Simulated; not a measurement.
# Lattice vibrations of SnS at Γ at 12 GPa

Theory: DFT PBEsol, scalar-relativistic, plane waves, PAW. Plane waves to 420 eV; Γ-centred k mesh 12×12×12; fixed occupations. No spin polarisation. Phonons by linear response, acoustic sum rule imposed.

The cell, relaxed at 12 GPa:
```yaml
crystal:
  lattice:
    - [0.00000, 2.73378, 2.73378]
    - [2.73378, 0.00000, 2.73378]
    - [2.73378, 2.73378, 0.00000]
  atoms:
    - { symbol: Sn, position: [0.50000, 0.50000, 0.50000] }
    - { symbol: S, position: [0.00000, 0.00000, 0.00000] }
```

Spin–orbit coupling is left out, which matters for heavy elements. Other phases may be more stable at this pressure. The bands were filled as in an insulator; under compression the gap may have closed between mesh points.

Optical modes at Γ; i marks an imaginary frequency:
```tsv
frequency (cm⁻¹)	degeneracy
146	3
```

All 3 optical modes at Γ are real: no displacement of atoms at fixed cell lowers the energy to second order. Strains and modes at other wave vectors aren't tested by this run.

This rock-salt form isn't the usual stable structure of the compound at low pressure.

Cost: 1 run of about 0.39 core-minutes, on Intel Xeon Platinum 8259CL (Skylake/Cascade Lake) (shared hosts).